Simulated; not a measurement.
# Be: a single-point run

Aim: a sound single-point run of Be. The structure is shown as the input types it.

The COD cell was measured well above room temperature, so it is larger than a cold one.

Program: an electronic-structure code. Level of theory: DFT, PBE, all-electron LAPW, non-relativistic. These are calculated values, not measurements.

### 1 The structure to begin with

It takes space group P6_3/mmc (No. 194, hexagonal). The conventional cell has a = 4.345 Å, b = 4.345 Å, c = 6.805 Å, α = 90.00°, β = 90.00°, γ = 120.00°. Be (site symmetry -6m2) has 12 Be at 4.23 to 4.35 Å in its first shell of neighbours.

As a file:

```cif
data_structure
_symmetry_space_group_name_H-M 'P 1'
_symmetry_Int_Tables_number 1
_cell_length_a 4.3454
_cell_length_b 4.3454
_cell_length_c 6.8047
_cell_angle_alpha 90.000
_cell_angle_beta 90.000
_cell_angle_gamma 120.000
_cell_volume 111.28
loop_
_atom_site_label
_atom_site_type_symbol
_atom_site_fract_x
_atom_site_fract_y
_atom_site_fract_z
_atom_site_occupancy
Be1 Be 0.33333 0.66667 0.25000 1
Be2 Be 0.66667 0.33333 0.75000 1
```

### 2 The calculation

input.yaml

```yaml
crystal:
  lattice:
    - [4.34542892, 0.0, 0.0]
    - [-2.17271446, 3.76325183, 0.0]
    - [0.0, 0.0, 6.80471471]
  atoms:
    - { symbol: Be, position: [0.3333333333, 0.6666666667, 0.25] }
    - { symbol: Be, position: [0.6666666667, 0.3333333333, 0.75] }
kpoints:
  mp_grid: { grid: [20, 20, 11] }
  band_path:
    path:
      - [0.0, 0.0, 0.0]
      - [0.5, 0.0, 0.0]
      - [0.3333333333, 0.3333333333, 0.0]
      - [0.0, 0.0, 0.0]
      - [0.0, 0.0, 0.5]
      - [0.5, 0.0, 0.5]
      - [0.3333333333, 0.3333333333, 0.5]
      - [0.0, 0.0, 0.5]
      - [0.5, 0.0, 0.5]
    npoints: 5
scf:
  occupations: { method: fermi_dirac, width: 0.05 }
  max_iter: 50
hamiltonian:
  xc: pbe
  pseudopotentials:
    kind: all_electron
    lapw: { basis_error: 0.001 }
    relativity: none
output:
  forces: true
  stress: true
  eigenvalues: true
```

Command:

```bash
dft run input.yaml --threads 1 --pin off --max-ram 2048MiB --backend cpu --events-out ev --progress --plain --runs-dir out
```

What happens when this is run?

The run converged and reported no error. That alone doesn't make the input a sound one.

The structure is inflated by the factor 1.89 between bohr and ångström. The shortest distance in the input is 4.23 Å, between atoms 1 (Be) and 2 (Be).

What to do: convert the lengths to the unit that the input reads.

Of two timed runs behind this (inputs of 2 atoms), the shorter took 6.6 s of wall time and the longer 7.1 s, on one thread of Intel Xeon Platinum 8259CL (Skylake/Cascade Lake). The hosts were shared with other jobs. The program was a development build.
